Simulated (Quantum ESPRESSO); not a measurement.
Crystal: CsCaF3.

```
Cs Ca F
1.0
     4.52053    0.00000    0.00000
     0.00000    4.52053    0.00000
     0.00000    0.00000    4.52053
Cs Ca F
1 1 3
Direct
  0.00000 0.00000 0.00000
  0.50000 0.50000 0.50000
  0.50000 0.50000 0.00000
  0.50000 0.00000 0.50000
  0.00000 0.50000 0.50000
```

The cell comes from a database or a generator and needn't be the stable form of this composition.

Base run:

* Program: Quantum ESPRESSO 7.5
* Functional: PBE
* Potentials or basis: SSSP 1.3 efficiency PBE
* Cutoff: 748 eV
* Density cutoff: 5987 eV
* k mesh: 6 × 6 × 6
* Occupations: fermi-dirac, width 0.05 eV
* Spin: no spin polarisation

Its results: band gap on the k mesh 7.17 eV, indirect (least direct gap 7.20 eV); pressure 1.9 GPa.

The run is repeated on the same cell with these changes: functional from PBE to PBEsol; potentials or basis from SSSP 1.3 efficiency PBE to GBRV 1.5 PBEsol; cutoff from 748 eV to 612 eV; density cutoff from 5987 eV to 4898 eV. What comes out?

Band gap on the k mesh 6.97 eV, indirect (least direct gap 7.00 eV); pressure -1.0 GPa.

Caveats: spin-orbit coupling is left out, which moves the levels of the heavy elements; some levels on the path didn't converge (some runs).

Wall time of the runs with 5 atoms in the input: PBE single point, 36 s; PBEsol band structure, 73 s. They ran on 2 MPI ranks of Intel Xeon 6975P-C (Granite Rapids). The times give a sense of scale, and aren't a controlled comparison. The hosts were shared, so the times are rough.
